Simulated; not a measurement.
Ti$_{2}$O: a faulty run and its cure

Intended: Ti$_{2}$O, PBE, plane waves and PAW. The input:

```yaml
crystal:
  lattice:
    - [2.9193980238, 0.0, 0.0]
    - [-1.4596990119, 2.5282728524, 0.0]
    - [0.0, 0.0, 4.713]
  atoms:
    - { symbol: Ti, position: [0.6666666667, 0.3333333333, 0.27874] }
    - { symbol: Ti, position: [0.3333333333, 0.6666666667, 0.72126] }
    - { symbol: O, position: [0.0, 0.0, 0.0] }
basis:
  ecutwfc: 90
kpoints:
  mp_grid: { grid: [18, 18, 10] }
hamiltonian:
  xc: pbe
scf:
  occupations: { method: gaussian, width: 0.1 }
  max_iter: 71
output:
  forces: true
  stress: true
  eigenvalues: true
```

Command:

```bash
dft run input.yaml --threads 1 --pin off --max-ram 2560MiB --backend cpu --events-out ev --progress --plain --runs-dir out
```

Output, shortened (HF is the Harris–Foulkes energy, dr2 the density residual in eV):

```text
Pseudopotential: Ti, paw, valence charge 12, recommended cutoff 420 eV (normal)
Pseudopotential: O, paw, valence charge 6, recommended cutoff 420 eV (normal)
Crystal: 3 atoms, lattice volume = 34.787 Å³
Basis set: ecut = 90 eV, 67 PW (Γ), exchange–correlation on 20×20×30 points (8 copies of the dense FFT grid, shifted against one another)
Bands: 19, of which v1, the nominal top of the filled ones, is band 15 counted from 1 (14 counted from 0)
Symmetry: 12 space group operations
Space group: P-3m1 (ITA 164), of the structure as read, at distance tolerance 3.3e-5 Å
k-points: 330 of 3240
Initial density: superposition of atomic densities, corrected by the library's trained network
SCF iter   1: HF=-5371.571095 eV  Δρ=7.19e-1  dr2=1.18e2
SCF iter   2: HF=-5318.066223 eV  Δρ=4.46e-1  dr2=4.73e1
SCF iter   3: HF=-5284.022294 eV  Δρ=2.00e-2  dr2=8.29e-2
SCF iter   4: HF=-5284.153774 eV  Δρ=2.79e-3  dr2=2.91e-3
   ...
SCF iter   7: HF=-5284.151633 eV  Δρ=1.03e-4  dr2=2.97e-6
SCF iter   8: HF=-5284.151633 eV  Δρ=2.87e-5  dr2=2.99e-7
SCF iter   9: F=-5284.151632 eV  HF=-5284.151632 eV  Δρ=4.82e-6  dr2=8.53e-9
SCF 1 converged in 9 iterations: F = -5284.151632 eV  dr2 = 8.53e-9
SCF converged after 9 iterations
Free energy (F): -5284.151632 eV
E sigma→0 (E₀):  -5284.147825 eV
Entropy (-TS):   -0.007614 eV (-2.538 meV/atom)
Fermi energy:    20.822686 eV
--- Forces (eV/Å), atoms counted from 1 ---
  atom   1  Ti    -0.00000000     0.00000000   -10.07090805
  atom   2  Ti     0.00000000    -0.00000000    10.07090805
  atom   3  O      0.00000000     0.00000000     0.00000000
--- Stress (GPa, compression-positive) ---
       45.695999       0.000000      -0.000000
        0.000000      45.695999      -0.000000
       -0.000000       0.000000      -0.157493
  P = ⅓ Tr σ = 30.4115 GPa (304.115 kbar)
```

**Question.** The run converged, but its numbers aren't those of the intended crystal and state. Why?

**Answer.** The fault is a cutoff far under the potentials' need. The plane waves can't represent the pseudo-wavefunctions. The cure is the recommended cutoff.

Mended input, as a difference (which also takes the iteration limit of the reference run):

```diff
 basis:
-  ecutwfc: 90
+  ecutwfc: 420
 scf:
-  max_iter: 71
```

Result of the mended run: a pressure of 11.89 GPa, a largest force of 1.108 eV/Å. The faulty run's energy lay 95.14 eV per atom higher.

The mended run took 20 s on 1 thread of Intel(R) Xeon(R) Processor @ 2.70GHz, with other jobs on the host, peak memory 0.47 GiB.